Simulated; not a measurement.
**Straining ZrN**

Theory: DFT PBEsol, scalar-relativistic, plane waves, PAW. Settings: 420 eV cutoff, 18×18×10 k-mesh, Gaussian smearing of 0.10 eV, no spin polarisation.

The relaxed crystal:

```yaml
crystal:
  lattice:
    - [3.16341, 0.00000, 0.00000]
    - [-1.58171, 2.73960, 0.00000]
    - [0.00000, 0.00000, 5.43955]
  atoms:
    - { symbol: Zr, position: [0.33333, 0.66667, 0.25000] }
    - { symbol: Zr, position: [0.66667, 0.33333, 0.75000] }
    - { symbol: N, position: [0.00000, 0.00000, 0.00000] }
    - { symbol: N, position: [0.00000, 0.00000, 0.50000] }
```

Deformation: c alone is stretched, the rest of the cell is held and the atoms relax, all within the symmetry that the strain leaves. Energies are extrapolated to zero smearing. On this cell's mesh the reference holds a stress of up to 0.11 GPa.

```
strain (%)  ΔE (meV/atom) a (Å) b (Å) c (Å)
      -4.5           43.9  3.163  3.163  5.195
      -3.0           19.1  3.163  3.163  5.276
      -1.5            4.8  3.163  3.163  5.358
      +0.0            0.0  3.163  3.163  5.440
      +1.5            4.4  3.163  3.163  5.521
      +3.0           17.2  3.163  3.163  5.603
      +4.5           37.9  3.163  3.163  5.684
```

What stiffness (1/V) d²E/dε² at zero strain does a cubic fit over all points give?

A cubic fit gives (1/V) d²E/dε² = 549 GPa at zero strain (the elastic constant along c at held a and b).

This form isn't the usual stable structure of the compound.

Timing: 7 of the runs behind this (PBEsol single point; inputs of 4 atoms) needed 9.1 to 12 s of wall time each (median 9.4 s), on one thread of Arm Neoverse V1. Launch command: `dft run input.yaml --threads 1 --pin off --max-ram 2560MiB --backend cpu --events-out ev --progress --plain --runs-dir out`. The hosts were shared, so the times are rough. The program was a development build.
